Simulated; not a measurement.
# MnPd (Pm-3m): notebook

One crystal, MnPd, is run at these levels: BLYP, PBE; tasks: relaxation of cell and atoms, single point.

All numbers are computed with an electronic-structure code; they aren't measurements. Logs are shortened: lines on timing, memory, paths and dates and some standing lists are left out, and cuts for length are marked.

## (1) The crystal as given

The structure is cubic, space group Pm-3m (No. 221). The conventional cell has a = 3.110 Å, b = 3.110 Å, c = 3.110 Å, α = 90.00°, β = 90.00°, γ = 90.00°. Pd (site symmetry m-3m) is surrounded by 8 Mn at 2.69 Å. Mn (site symmetry m-3m) is surrounded by 8 Pd at 2.69 Å.

The cell comes from a database or a generator and needn't be the stable form of this composition.

## (2) Relaxation of cell and atoms, BLYP, collinear spin, ferromagnetic start

Contents of input.yaml:

```yaml
crystal:
  lattice:
    - [3.11012508, 0.0, 0.0]
    - [0.0, 3.11012508, 0.0]
    - [0.0, 0.0, 3.11012508]
  atoms:
    - { symbol: Pd, position: [0.5, 0.5, 0.5] }
    - { symbol: Mn, position: [0.0, 0.0, 0.0], spin: 4.0 }
hamiltonian:
  xc: blyp
  pseudopotentials: { kind: paw }
magnetization:
  spin_polarized: true
kpoints:
  mp_grid: { grid: [9, 9, 9] }
scf:
  occupations: { method: fermi_dirac, width: 0.05 }
output:
  forces: true
  stress: true
  eigenvalues: true
relax:
  f_tol: 0.01
  max_steps: 40
  cell: { stress_tol: 0.05 }
```

Potentials or basis: built-in PAW.

The run is started by

```console
$ dft run input.yaml --threads 2 --pin off --max-ram 5632MiB --backend cpu --events-out ev --progress --plain --runs-dir out
```

Standard output:

```text
Warning: RAYON_NUM_THREADS=2 ignored (pool sized by the plan → 2); use --threads N
Engine: dft, aarch64-unknown-linux-gnu
Pseudopotentials: kind: paw
Pseudopotential: Pd, paw, valence charge 18, recommended cutoff 420 eV (normal), Pd.paw
Pseudopotential: Mn, paw, valence charge 15, recommended cutoff 420 eV (normal), Mn.paw
Functional definition: BLYP
  parameter beta = 0.0042
  parameter a = 0.04918
  parameter b = 0.132
  parameter c = 0.2533
  parameter d = 0.349
  exchange = b88_x(beta = beta)
  correlation = lyp_c(a = a, b = b, c = c, d = d)
Crystal: 2 atoms, lattice volume = 30.084 Å³
Basis set: ecut = 420 eV, 619 PW (Γ), exchange–correlation on 48×48×48 points (8 copies of the dense FFT grid, shifted against one another)
Bands: 23, of which v1, the nominal top of the filled ones, is band 17 counted from 1 (16 counted from 0)
Symmetry: 48 space group operations
Space group: Pm-3m (ITA 221), of the structure as read, at distance tolerance 3.1e-5 Å
Magnetic group: BNS 221.92 (UNI 1594), of the structure as read, at distance tolerance 3.1e-5 Å
k-points: 35 of 729
Non-local potential: Pd, projectors of the file, l = 0: 2, l = 1: 2, l = 2: 2, l = 3: 1
Non-local potential: Mn, projectors of the file, l = 0: 3, l = 1: 2, l = 2: 3, l = 3: 1
PAW form: soft (Blöchl's): semilocal exchange-correlation on the pseudo side does not see the compensation charge
PAW frozen core: Pd, regenerated for the run's functional, and the local potential with it (the file was generated under x = pbe(κ = 0.804, μ = 0.2195149727645171), c = pbe(β = 0.06672455060314922))
PAW frozen core: Mn, regenerated for the run's functional, and the local potential with it (the file was generated under x = pbe(κ = 0.804, μ = 0.2195149727645171), c = pbe(β = 0.06672455060314922))
PAW one-centre angular grid: Pd, 590 points (default); XC on 64 Gauss nodes
PAW one-centre angular grid: Mn, 590 points (default); XC on 64 Gauss nodes
Initial density: superposition of atomic densities (chi_scale 0.1, normalization cell)
Starting moments: Σ|m| = 4 μB on 1 of 2 sites
Initial wavefunctions: pseudopotential atomic-orbital guess
Functional: x = b88, c = lyp
SCF iter   1: F=—  HF=-10895.389528 eV  |F-HF|=—  |Δ(HF+E_count)|=         —  Δρ=1.31e-1 (↑8.33e-2 ↓1.31e-1)  dr2=1.89e1  dr2_m=2.97e-1  M=4.388 μB ∫|m|=4.409 μB  β_m=0.30  ethr=3.10e-3  ⟨swp⟩=5.1  Hψ=6078  notcnv=0
Mixer restart at iter 1: flushing history
preconditioner: auto → none  [metal: Δε(μ)=0.005 eV  Ē_g=8.145 eV  σ=0.050 eV  W_gap=0.02  n_scr=6 (ndim 8)  ℏωp=27.9 eV  f_vac=0.000  D(μ)=2.30/eV (n_scr^D=26)  sad-step TF]
SCF iter   2: F=—  HF=-10894.169295 eV  |F-HF|=—  |Δ(HF+E_count)|=    1.22e0  Δρ=4.79e-2 (↑2.63e-2 ↓4.79e-2)  dr2=2.26e0  dr2_m=7.49e-2  M=4.305 μB ∫|m|=4.343 μB  β_m=0.37  ethr=3.10e-3  ⟨swp⟩=3.0  Hψ=3698  notcnv=0  defer=39
SCF iter   3: F=—  HF=-10893.997346 eV  |F-HF|=—  |Δ(HF+E_count)|=   1.72e-1  Δρ=1.72e-2 (↑1.72e-2 ↓1.28e-2)  dr2=9.50e-2  dr2_m=2.49e-2  M=4.300 μB ∫|m|=4.350 μB  β_m=0.50  ethr=3.10e-3  ⟨swp⟩=2.2  Hψ=2688  notcnv=0  defer=45
SCF iter   4: F=—  HF=-10894.016844 eV  |F-HF|=—  |Δ(HF+E_count)|=         —  Δρ=8.73e-3 (↑4.03e-3 ↓8.73e-3)  dr2=2.26e-2  dr2_m=3.86e-3  M=4.303 μB ∫|m|=4.369 μB  β_m=0.50  ethr=2.88e-4  ⟨swp⟩=2.2  Hψ=3339  notcnv=0  defer=48
Mixer restart at iter 4: flushing history
SCF iter   5: F=—  HF=-10894.018321 eV  |F-HF|=—  |Δ(HF+E_count)|=   1.48e-3  Δρ=8.33e-3 (↑8.33e-3 ↓2.16e-3)  dr2=1.27e-2  dr2_m=6.07e-3  M=4.306 μB ∫|m|=4.379 μB  β_m=0.46  ethr=6.84e-5  ⟨swp⟩=2.2  Hψ=3231  notcnv=0  defer=49
SCF iter   6: F=—  HF=-10894.017941 eV  |F-HF|=—  |Δ(HF+E_count)|=   3.80e-4  Δρ=3.51e-3 (↑1.88e-3 ↓3.51e-3)  dr2=3.34e-3  dr2_m=1.24e-3  M=4.303 μB ∫|m|=4.376 μB  β_m=0.56  ethr=3.84e-5  ⟨swp⟩=2.0  Hψ=2864  notcnv=0  defer=49
SCF iter   7: F=—  HF=-10894.023164 eV  |F-HF|=—  |Δ(HF+E_count)|=   5.22e-3  Δρ=2.10e-3 (↑2.10e-3 ↓1.81e-3)  dr2=3.92e-3  dr2_m=2.86e-4  M=4.304 μB ∫|m|=4.381 μB  β_m=0.47  ethr=1.01e-5  ⟨swp⟩=2.0  Hψ=3073  notcnv=0  defer=49
SCF iter   8: F=—  HF=-10894.022557 eV  |F-HF|=—  |Δ(HF+E_count)|=   6.07e-4  Δρ=4.21e-4 (↑4.21e-4 ↓4.18e-4)  dr2=4.83e-5  dr2_m=3.54e-5  M=4.303 μB ∫|m|=4.381 μB  β_m=0.60  ethr=1.01e-5  ⟨swp⟩=2.0  Hψ=2187  notcnv=0  defer=49
SCF iter   9: F=—  HF=-10894.022624 eV  |F-HF|=—  |Δ(HF+E_count)|=   6.68e-5  Δρ=1.11e-4 (↑1.11e-4 ↓5.17e-5)  dr2=2.21e-6  dr2_m=1.36e-6  M=4.303 μB ∫|m|=4.381 μB  β_m=0.77  ethr=1.46e-7  ⟨swp⟩=2.1  Hψ=2304  notcnv=0  defer=49
[... 49 lines left out ...]
preconditioner: auto → none  [metal: Δε(μ)=0.070 eV  Ē_g=8.438 eV  σ=0.050 eV  W_gap=0.32  n_scr=0 (ndim 8)  ℏωp=27.1 eV  f_vac=0.000  D(μ)=2.13/eV (n_scr^D=26)]
SCF iter   2: F=—  HF=-10894.065935 eV  |F-HF|=—  |Δ(HF+E_count)|=   2.14e-4  Δρ=7.44e-5 (↑7.44e-5 ↓4.60e-5)  dr2=8.71e-7  dr2_m=3.46e-7  M=4.342 μB ∫|m|=4.431 μB  β_m=0.48  ethr=7.09e-9  ⟨swp⟩=2.4  Hψ=2600  notcnv=0
SCF iter   3: F=—  HF=-10894.065952 eV  |F-HF|=—  |Δ(HF+E_count)|=   1.74e-5  Δρ=3.29e-5 (↑3.29e-5 ↓3.17e-5)  dr2=1.31e-7  dr2_m=2.09e-8  M=4.342 μB ∫|m|=4.431 μB  β_m=0.49  ethr=2.64e-9  ⟨swp⟩=2.0  Hψ=2673  notcnv=0
SCF iter   4: F=—  HF=-10894.065962 eV  |F-HF|=—  |Δ(HF+E_count)|=   1.00e-5  Δρ=1.40e-5 (↑1.37e-5 ↓1.40e-5)  dr2=1.31e-8  dr2_m=5.24e-9  M=4.342 μB ∫|m|=4.431 μB  β_m=0.67  ethr=3.96e-10  ⟨swp⟩=1.5  Hψ=2195  notcnv=0
SCF iter   5: F=—  HF=-10894.065965 eV  |F-HF|=—  |Δ(HF+E_count)|=   2.41e-6  Δρ=6.16e-6 (↑5.41e-6 ↓6.16e-6)  dr2=1.02e-8  dr2_m=2.50e-9  M=4.341 μB ∫|m|=4.431 μB  β_m=0.82  ethr=3.96e-11  ⟨swp⟩=2.0  Hψ=2639  notcnv=0
SCF iter   6: F=—  HF=-10894.065965 eV  |F-HF|=—  |Δ(HF+E_count)|=   3.49e-7  Δρ=4.65e-6 (↑4.65e-6 ↓1.81e-6)  dr2=3.28e-9  dr2_m=1.56e-9  M=4.341 μB ∫|m|=4.430 μB  β_m=0.81  ethr=3.10e-11  ⟨swp⟩=2.0  Hψ=2717  notcnv=0
SCF iter   7: F=—  HF=-10894.065965 eV  |F-HF|=—  |Δ(HF+E_count)|=   2.54e-8  Δρ=1.78e-6 (↑1.78e-6 ↓6.19e-7)  dr2=6.45e-10  dr2_m=2.00e-10  M=4.341 μB ∫|m|=4.430 μB  β_m=0.90  ethr=9.94e-12  ⟨swp⟩=2.0  Hψ=2112  notcnv=0
SCF iter   8: F=—  HF=-10894.065969 eV  |F-HF|=—  |Δ(HF+E_count)|=   4.19e-6  Δρ=3.07e-7 (↑3.07e-7 ↓1.89e-7)  dr2=3.91e-11  dr2_m=5.90e-12  M=4.341 μB ∫|m|=4.430 μB  β_m=0.95  ethr=1.95e-12  ⟨swp⟩=2.0  Hψ=2218  notcnv=0
SCF iter   9: F=—  HF=-10894.065969 eV  |F-HF|=—  |Δ(HF+E_count)|=  8.55e-11  Δρ=6.23e-8 (↑2.77e-8 ↓6.23e-8)  dr2=3.06e-12  dr2_m=1.19e-13  M=4.341 μB ∫|m|=4.430 μB  β_m=0.98  ethr=1.00e-12  ⟨swp⟩=1.2  Hψ=1655  notcnv=0
SCF iter  10: F=-10894.065969 eV  HF=-10894.065969 eV  |F-HF|=1.82e-12  |Δ(HF+E_count)|=  5.46e-12  Δρ=2.41e-8 (↑2.36e-8 ↓2.41e-8)  dr2=6.22e-13  dr2_m=6.11e-15  M=4.341 μB ∫|m|=4.430 μB  ethr=1.00e-12  ⟨swp⟩=3.7  Hψ=5900  notcnv=0
SCF 5 converged in 10 iterations: F = -10894.065969 eV  dr2 = 6.22e-13
relax step   5: F+E_penalty+E_count = -10894.06596930 eV  Δ(F+E_penalty+E_count) = -6.244e-4 eV  max|allowed force component| = 1.012e-29 eV/Å  Δτ_max = 0.0000 Å  P = +0.021 GPa  Ω = 31.947 Å³  stress off target by 2.08e-2 GPa  SCF on the basis re-selected at this cell (its energy is not comparable with the rows above)  (10 SCF iters)
basis re-selected at this cell: Δ(F+E_penalty+E_count) = -6.244e-4 eV, ΔP = +0.008 GPa vs the last step (what re-selecting the basis moved, of the pressure what is left beyond the Pulay correction that the steps carried, after the strain that the cell walked since its last selection, with what the two solves' SCF thresholds leave and, on support functions, any second-order correction that the steps lacked; it is no measure of the basis error at this ecutwfc). This SCF's stress stands 2.08e-2 GPa from its target on what of the cell is left free (relax.cell.stress_tol is 5.00e-2 GPa) and its largest allowed force component is 1.01e-29 eV/Å (relax.f_tol is 1.00e-2 eV/Å): within both
SCF converged after 10 iterations
Magnetization: 4.3414 μB (18.6707 up, 14.3293 down)
Absolute magnetization: 4.4308 μB (∫|ρ↑−ρ↓|, with the PAW one-centre terms)
Spin contamination: 0.1095 ħ² per cell (⟨S²⟩ above its minimum at these occupations)
Per-site moments (μB) at R_I (Å): [(0.30455345082417834, 1.1335288613872256), (3.936161384489407, 1.1335288613872256)]
Free energy (F): -10894.065969 eV
Harris-Foulkes:  -10894.065969 eV  (|F-HF|=1.82e-12)
Internal energy: -10894.049710 eV  (E = F + TS)
E sigma→0 (E₀):  -10894.057839 eV
Entropy (-TS):   -0.016260 eV (-8.130 meV/atom)
Fermi energy:    16.483572 eV
--- Per-component energies (eV) ---
  E_band       = -420.650547
  E_kinetic    = 814.385789
  E_local      = -3875.183360  (includes V_loc(G=0)·N_el)
  E_nonlocal   = 463.104575
  E_hartree    = 1578.540321
  E_xc         = -276.072057
  E_vxc        = -348.271831  (∫ρ·V_xc dr)
  E_paw        = -5081.879909  (= ΣΔE_a)
  E_vpaw       = -631.766594  (= ΣTr[D̂ρ^β])
  E_aug_tail   = 0.000185  (compensation charges beyond the density's cutoff)
  E_ewald      = -4517.044464
  E_core_change = 0.099210  (= ΣΔE_core)
  E_smearing   = -0.016260  (= −TS)
  E_closure    = -0.000000  (closes the sum)
  Σ components = -10894.065969   (vs F -10894.065969, Δ=0.00e0)
--- Forces (eV/Å), atoms counted from 1 ---
  atom   1  Pd    -0.00000000     0.00000000     0.00000000
  atom   2  Mn     0.00000000     0.00000000     0.00000000
  max |Σ_I F_I| component: 1.97e-29 eV/Å
--- Stress (GPa, compression-positive) ---
        0.020821      -0.000000      -0.000000
       -0.000000       0.020821      -0.000000
       -0.000000      -0.000000       0.020821
  P = ⅓ Tr σ = 0.0208 GPa (0.208 kbar)
--- Band table (eV; the first three rows and the last of 70) ---
  k-point 0 ↑: bands = ["-68.1653", "-64.5896", "-33.8836", "-33.8836", "-33.8836", "-33.3783", "-33.3783", "-33.3783", "9.0087", "11.5313", "11.5313", "13.3810", "13.3810", "13.3810", "14.6994", "14.6994", "15.5951", "15.5951", "15.5951", "23.9370", "23.9370", "23.9370", "30.4177"]
  k-point 1 ↑: bands = ["-68.1650", "-64.5894", "-33.8867", "-33.8813", "-33.8813", "-33.3835", "-33.3800", "-33.3800", "9.2201", "11.6166", "11.6386", "13.3800", "13.3800", "13.4425", "14.6026", "14.7367", "15.4105", "15.4105", "15.5237", "22.7196", "24.3638", "24.3638", "30.3701"]
  k-point 2 ↑: bands = ["-68.1643", "-64.5890", "-33.8945", "-33.8754", "-33.8754", "-33.3968", "-33.3846", "-33.3846", "9.8264", "11.8631", "11.9155", "13.3905", "13.3905", "13.6205", "14.3261", "14.8437", "14.9728", "14.9728", "15.3205", "20.4704", "25.5205", "25.5205", "30.2378"]
  k-point 34 ↓: bands = ["-67.8788", "-60.3847", "-33.6217", "-33.6214", "-33.6214", "-29.3417", "-29.3417", "-29.3413", "12.5229", "12.6001", "12.6001", "14.9417", "14.9417", "15.5838", "16.0326", "16.0326", "18.6920", "18.6920", "22.4394", "23.7835", "23.7835", "23.8998", "24.7984"]
--- Relaxed structure (4 steps of the walk, 4 accepted, 1 SCFs on fresh bases) ---
  F+E_penalty+E_count = -10894.06596930 eV   max|allowed force component| = 1.012e-29 eV/Å   (the final SCF, on the basis selected at the relaxed cell)
  cell:  # Å, volume = 31.9473 Å³
    - [3.173057906696362, 1.5999261777591878e-34, -1.2839532962581572e-34]
    - [1.5999261777591878e-34, 3.173057906696362, 9.62964972193618e-35]
    - [-1.2839532962581572e-34, 9.62964972193618e-35, 3.173057906696362]
  atoms:
    - { symbol: Pd, position: [0.5, 0.5, 0.5] }
    - { symbol: Mn, position: [-1.238490346752512e-34, -3.2252352780061826e-36, 2.5801882224056498e-36] }
```

It took 9.4 s on 2 threads of Arm Neoverse V2, shared host; peak memory 0.35 GiB.

Results:

```
Free energy                            : -10894.0660 eV
Relaxed volume                         : 15.97 Å³/atom
Relaxed cell                           : a = 3.173 Å, b = 3.173 Å, c = 3.173 Å, α = 90.00°, β = 90.00°, γ = 90.00°
Space group after relaxing (to 0.05 Å) : Pm-3m (No. 221)
Energy gained by relaxing              : 21.7 meV/atom
Ionic steps                            : 5
Pressure after relaxing                : 0.0 GPa
Band gap on the k mesh                 : none (metal or under the smearing width)
Net moment                             : 4.34 μB per cell
Absolute moment                        : 4.43 μB per cell
Site moments                           : Pd +0.30; Mn +3.94 μB
```

The path:
```tsv
step	energy change (eV)	largest force (eV/Å)	volume (Å³)
1	0.0000	0.0000	30.08
2	-0.0393	0.0000	32.51
3	-0.0426	0.0000	32.03
4	-0.0427	0.0000	31.95
5	-0.0433	0.0000	31.95
```

Final structure:
```xyz
2
Lattice="3.1731 0.0000 0.0000 0.0000 3.1731 0.0000 0.0000 0.0000 3.1731" Properties=species:S:1:pos:R:3 pbc="T T T"
Pd    1.5865    1.5865    1.5865
Mn    0.0000    0.0000    0.0000
```

Levels at points of the mesh, in eV from the Fermi level:
Spin up:
| k point | band 16 | band 17 | band 18 | band 19 | band 20 | band 21 | band 22 | band 23 |
| --- | --- | --- | --- | --- | --- | --- | --- | --- |
| (0.00, 0.00, 0.00) | -1.78 | -0.89 | -0.89 | -0.89 | 7.45 | 7.45 | 7.45 | 13.93 |
Spin down:
| k point | band 11 | band 12 | band 13 | band 14 | band 15 | band 16 | band 17 | band 18 |
| --- | --- | --- | --- | --- | --- | --- | --- | --- |
| (0.00, 0.00, 0.00) | -4.24 | -2.30 | -2.30 | -2.30 | 1.08 | 1.08 | 2.01 | 2.01 |

Caveat: the plane-wave basis is chosen anew once the cell has moved, so the energies of steps on either side of that aren't comparable; the PAW data sets come from PBE, with cores solved anew for the run's functional, which leaves a small shift of forces and pressure.

(Part 1 of 2 ends here.)
